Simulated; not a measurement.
**Ge: equation of state with PBE**

Crystal: Ge.

```
Ge
1.0
     1.48805   -2.59469    0.00000
     1.48805    2.59469    0.00000
     0.00000    0.00000    4.72760
Ge
2
Direct
  0.33345 0.66655 0.25000
  0.66655 0.33345 0.75000
```

This isn't the form of Ge at room conditions, which is diamond.

- Program: an electronic-structure code
- Task: equation of state
- Functional: PBE
- Potentials or basis: built-in PAW
- Cutoff: 420 eV
- Density cutoff: 1680 eV
- k mesh: 10 × 10 × 6
- Occupations: fermi-dirac, width 0.05 eV
- Spin: no spin polarisation

| Item | Value |
| --- | --- |
| Equilibrium volume | 19.33 Å³/atom (rough: see the caveat) |
| Bulk modulus at fixed shape and positions | 67 GPa (rough) |

Energy against volume, from the lowest point:
```
volume (Å³/atom)  energy (meV/atom)
          17.158              62.45
          17.523              41.64
          17.888              25.54
          18.253              13.72
          18.618               5.76
          18.984               1.30
          19.349               0.00
```

All runs of the series together: 11 s on 2 threads of Intel(R) Xeon(R) 6975P-C (Granite Rapids), on a shared host.

Caveat: the minimum lies near or beyond the end of the volumes run; the cell was scaled at fixed shape and fractional positions, which overstates the stiffness of a crystal with free parameters, most of all of layers and chains.
